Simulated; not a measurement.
## How much do the gradients of SrPd₃O₄ depend on the method?

Cell: a refined structure from the COD.

Space group Pm-3n (No. 223); a = 5.8260 Å.

```
site  Wyckoff  site symmetry       x       y       z
  Sr       2a           m-3.  0.0000  0.0000  0.0000
  Pd       6c          -4m.2  0.2500  0.0000  0.5000
   O       8e            .32  0.2500  0.2500  0.2500
```

One atom of each set is listed.

First run. The numbers come from a DFT calculation (PBE, plane waves and PAW, scalar-relativistic, 420 eV cutoff, Γ-centred 4×4×4 k-points, Fermi–Dirac smearing 0.02 eV).

| site | V_zz (10²¹ V/m²) | η |
| --- | --- | --- |
| Pd | -8.43 | 0.00 |
| O | -14.16 | 0.00 |

Second run. The same atoms and settings, except that the gradients are read without the response of the frozen cores to their surroundings (frozen_core: stored), which the first run includes, the mesh is 6×6×6 and the Fermi–Dirac smearing is 0.05 eV.

Problem. What does the second run give?

Solution. 

```json
{"site": "Pd", "V_zz": "-6.82", "η": "0.00", "change of V_zz": "+1.61"}
{"site": "O", "V_zz": "-14.50", "η": "0.00", "change of V_zz": "-0.34"}
```

The largest change of V_zz is on Pd, from -8.43 to -6.82. In per cent, |V_zz| changes by -19 on Pd, +2 on O (all sites that start above 2). Sites without a gradient aren't listed.

At this cell the PBE pressure is 6 GPa, so with PBE the cell would grow if it were relaxed. Without spin–orbit coupling (the program notes it for Pd) the gradients can shift by some per cent, and by up to a factor of two, as the program warns. Semilocal functionals make gaps too small and can close them, so the real compound need not be a metal.
For the first run: With these PAW files V_zz is typically within 2 to 3 % of all-electron values, but misses above 10 % occur on Pd.

Time and hardware: of two timed runs behind this (inputs of 16 atoms), the shorter needed 24 s of wall time and the longer 44 s, on one thread of Arm Neoverse V1. Launch command: `dft run input.yaml --threads 1 --pin off --max-ram 2560MiB --backend cpu --events-out ev --progress --plain --runs-dir out`. The hosts were shared, and the program was a development build.
